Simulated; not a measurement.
**Random displacements in Sc2Al**

Level of theory: DFT PBEsol, scalar-relativistic, plane waves, PAW. Cutoff 420 eV, Γ-centred 12×12×8 k-points, Gaussian smearing of 0.15 eV. No spin polarisation. Energies are free energies at this smearing, counted from the undisturbed cell; pressure is positive in compression.

The starting cell (relaxed at this level; it needn't be the usual structure):

```
Sc Al
1.0
     4.85090    0.00000    0.00000
    -2.42545    4.20100    0.00000
     0.00000    0.00000    6.08545
Sc Al
4 2
Direct
  0.00000 0.00000 0.00000
  0.00000 0.00000 0.50000
  0.33333 0.66667 0.75000
  0.66667 0.33333 0.25000
  0.33333 0.66667 0.25000
  0.66667 0.33333 0.75000
```

The atoms are displaced (Å, in the unstrained cell):

```tsv
atom	ux	uy	uz
Sc1	0.329	-0.599	-0.399
Sc2	-0.130	0.430	0.031
Sc3	-0.652	-0.144	-0.026
Sc4	0.141	-0.143	0.075
Al5	0.128	0.266	-0.075
Al6	0.185	0.189	0.393
```

Strain (Voigt, engineering shear): (-0.0496, -0.0050, -0.0080, -0.0424, -0.0041, 0.0346).

Question: What are the energy change, the stress and the forces?

Answer: ΔE = 1589.9 meV/atom; stress (xx, yy, zz, yz, xz, xy; compression positive) (22.58, 37.15, 6.82, 5.24, -6.09, 6.25) GPa.
```tsv
atom	Fx (eV/Å)	Fy	Fz
Sc1	-3.23	9.18	5.73
Sc2	0.82	-1.95	-0.88
Sc3	11.93	4.98	-3.73
Sc4	-0.21	3.54	-0.02
Al5	-0.19	-3.31	0.10
Al6	-9.11	-12.43	-1.19
```

Cost: 1 run of about 2.7 core-minutes, on Intel Xeon Platinum 8259CL (Skylake/Cascade Lake) (shared hosts).